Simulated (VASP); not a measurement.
**TiZn3 under changes of volume**

One of the cells (14.904 Å³/atom); the others are scaled copies at fixed shape and fractional positions:

```xyz
4
Lattice="3.9065 0.0000 0.0000 0.0000 3.9065 0.0000 0.0000 0.0000 3.9065" Properties=species:S:1:pos:R:3 pbc="T T T"
Zn    1.9533    0.0000    1.9533
Zn    1.9533    1.9533    0.0000
Zn    0.0000    1.9533    1.9533
Ti    0.0000    0.0000    0.0000
```

The cell comes from a database or a generator and needn't be the stable form of this composition.

| Quantity | Value |
| --- | --- |
| Program | VASP 6.6.1 |
| Functional | PBE |
| Potentials or basis | VASP PAW PBE potentials, release 64 (Zn, Ti_sv) |
| Cutoff | 520 eV |
| k mesh | 7 × 7 × 7 |
| Occupations | fermi-dirac, width 0.05 eV |
| Spin | no spin polarisation |

| volume (Å³/atom) | energy over the lowest point (meV/atom) | pressure (GPa) |
| --- | --- | --- |
| 13.735 | 47.14 | 11.9 |
| 14.028 | ? | ? |
| 14.320 | 14.57 | 6.1 |
| 14.904 | 0.93 | 1.5 |
| 15.197 | 0.00 | -0.4 |
| 15.489 | 2.48 | -2.2 |

**Question.** What does the run at 14.028 Å³/atom give?

**Answer.** Energy over the lowest point 28.23 meV/atom; pressure 8.9 GPa.

Worked out: A Birch-Murnaghan fit of order 3 (a polynomial in V^(-2/3)) to the other rows has its minimum at 15.13 Å³/atom with B0 = V·E''(V) = 99 GPa and B' = 4.6. It gives 28.20 meV/atom at 14.028 Å³/atom, against the run's 28.23, and -dE/dV = 8.9 GPa, against 8.9.

Energies are extrapolated to zero smearing.

Cost: 6 timed runs behind this (PBE equation of state; inputs of 4 atoms) took 43 to 78 s of wall time each (median 63 s), on one MPI rank of Intel Xeon Platinum 8375C (Ice Lake). Launch command: `mpirun -np 1 vasp_std > vasp.out`. The hosts were shared with other jobs, which can slow a run.
